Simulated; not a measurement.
## Si2Mo under changes of volume

One of the cells (13.416 Å³/atom); the others are scaled copies at fixed shape and fractional positions:

```xyz
3
Lattice="-1.6000 1.6000 3.9305 1.6000 -1.6000 3.9305 1.6000 1.6000 -3.9305" Properties=species:S:1:pos:R:3 pbc="T T T"
Mo    0.0000    0.0000    0.0000
Si    0.0000    0.0000    5.2433
Si    0.0000    0.0000    2.6177
```

| Property | Result |
| --- | --- |
| Program | unnamed code |
| Functional | r2SCAN |
| Potentials or basis | all-electron LAPW, scalar-relativistic |
| Cutoff | 205 eV (chosen from the basis error) |
| Basis error allowed | 0.002 eV/atom |
| k mesh | 12 × 12 × 12 |
| Occupations | fermi-dirac, width 0.05 eV |
| Spin | no spin polarisation |

| volume (Å³/atom) | energy over the lowest point (meV/atom) | pressure (GPa) | largest force (eV/Å) |
| --- | --- | --- | --- |
| 12.611 | 29.37 | 14.0 | 0.242 |
| 12.879 | 10.86 | 8.3 | 0.282 |
| 13.148 | 1.38 | 3.2 | 0.320 |
| 13.416 | 0.00 | -1.4 | 0.356 |
| 13.684 | 5.90 | -5.5 | 0.390 |
| 13.953 | 18.29 | -9.2 | 0.422 |
| 14.221 | ? | ? | ? |

Q: What does the run at 14.221 Å³/atom give?

A: Energy over the lowest point 36.52 meV/atom; pressure -12.5 GPa; largest force 0.453 eV/Å.

Worked out: A Birch-Murnaghan fit of order 3 (a polynomial in V^(-2/3)) to the other rows has its minimum at 13.33 Å³/atom with B0 = V·E''(V) = 223 GPa and B' = 4.5 at fixed shape and positions, which overstates the stiffness. It gives 36.45 meV/atom at 14.221 Å³/atom, against the run's 36.52, and -dE/dV = -12.5 GPa, against -12.5.

Energies are extrapolated to zero smearing.

Run times: 7 timed runs behind this (r2SCAN single point; inputs of 3 atoms) took 23 to 24 s of wall time each (median 24 s), on 2 threads of Arm Neoverse V2. Launch command: `dft run input.yaml --threads 2 --pin off --max-ram 8192MiB --backend cpu --events-out ev --progress --plain --runs-dir out`. The hosts were shared, so the times are rough. The program was a development build.
